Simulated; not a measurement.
LiPb:

```xyz
2
Lattice="2.4935 1.4396 2.0627 -2.4935 1.4396 2.0627 0.0000 -2.8792 2.0627" Properties=species:S:1:pos:R:3 pbc="T T T"
Pb    0.0000    0.0000    0.0000
Li    0.0000    0.0000    3.0940
```

Base run:

```yaml
Program: an electronic-structure code
Functional: revPBE
Potentials_or_basis: all-electron LAPW, scalar-relativistic
Cutoff: 149 eV (chosen from the basis error)
Basis_error_allowed: 0.001 eV/atom
k_mesh: 8 × 8 × 8
Occupations: fermi-dirac, width 0.05 eV
Spin: no spin polarisation
```

Its results: pressure 2.0 GPa.

**Question.** The run is repeated on the same cell with these changes: functional from revPBE to PBEsol. What comes out?

**Answer.** Pressure -0.8 GPa.

PBEsol binds more tightly than revPBE, so the same cell stands under less pressure.

Timing: of two timed runs behind this (inputs of 2 atoms), the shorter took 12 s of wall time and the longer 13 s, on one thread of Arm Neoverse V1. The hosts were shared, and the program was a development build.
